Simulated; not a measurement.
AlN:

```
Al N
1.0
     3.11300    0.00000    0.00000
    -1.55650    2.69594    0.00000
     0.00000    0.00000    4.98100
Al N
2 2
Cartesian
  1.5565 0.8986 2.4905
  0.0000 1.7973 0.0000
  1.5565 0.8986 4.3833
  0.0000 1.7973 1.8928
```

Base run:

```yaml
Program: an electronic-structure code
Functional: r2SCAN
Potentials_or_basis: all-electron LAPW, scalar-relativistic
Cutoff: 346 eV (chosen from the basis error)
Basis_error_allowed: 0.002 eV/atom
k_mesh: 10 × 10 × 6
Occupations: fermi-dirac, width 0.05 eV
Spin: no spin polarisation
```

Its results: band gap on the k mesh 4.89 eV, direct; pressure -0.9 GPa; largest force 0.123 eV/Å.

Question: The run is repeated on the same cell with these changes: functional from r2SCAN to PBE. What comes out?

Answer: Band gap on the k mesh 4.22 eV, direct; pressure 3.6 GPa; largest force 0.129 eV/Å.

r2SCAN gives the wider gap, since meta-GGAs in the generalised Kohn-Sham scheme recover part of the derivative discontinuity.

Wall times with 4 atoms in the input: PBE band structure, 16 s; r2SCAN band structure, 16 s. They ran on 2 threads of AMD EPYC 7B13 (Zen 3). This isn't a like-for-like benchmark. The hosts were shared with other jobs. The program was a development build.
